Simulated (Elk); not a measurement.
**CsAu under changes of volume**

One of the cells (38.600 Å³/atom); the others are scaled copies at fixed shape and fractional positions:

```
CELL_PARAMETERS angstrom
4.25800 0.00000 0.00000
0.00000 4.25800 0.00000
0.00000 0.00000 4.25800
ATOMIC_POSITIONS crystal
Au 0.00000 0.00000 0.00000
Cs 0.50000 0.50000 0.50000
```

- Program: Elk 11.2.3 (patched build)
- Functional: LDA
- Potentials or basis: APW+lo converged
- rgkmax: 10
- k mesh: 6 × 6 × 6
- Occupations: fermi-dirac, width 0.05 eV
- Spin: no spin polarisation

| volume (Å³/atom) | energy over the lowest point (meV/atom) | gap on the mesh (eV) |
| --- | --- | --- |
| 36.284 | 0.00 | 0.81 |
| 37.056 | 7.88 | 0.84 |
| 37.828 | 16.87 | 0.87 |
| 38.600 | 26.84 | 0.90 |
| 39.372 | 37.58 | 0.92 |
| 40.144 | 49.08 | 0.95 |
| 40.916 | ? | ? |

Question: What does the run at 40.916 Å³/atom give?

Answer: Energy over the lowest point 61.14 meV/atom; gap on the mesh 0.97 eV.

Worked out: A Birch-Murnaghan fit of order 3 (a polynomial in V^(-2/3)) to the other rows has no minimum within the range. It gives 61.16 meV/atom at 40.916 Å³/atom, against the run's 61.14. A straight line through the other rows of the gap, of slope 1.37 eV per unit of ln V, extrapolates to 0.98 eV, against the run's 0.97.

Energies are extrapolated to zero smearing.

Caveats: spin-orbit coupling is left out, which moves the levels of the heavy elements.

A mesh can miss the band edges.

Time and hardware: 7 timed runs behind this (LDA equation of state; inputs of 2 atoms) took 11 to 12 s of wall time each (median 11 s), on 4 threads of AMD EPYC 9R45 (Zen 5). Launch command: `OMP_NUM_THREADS=4 elk`. The hosts were shared with other jobs, which can slow a run.
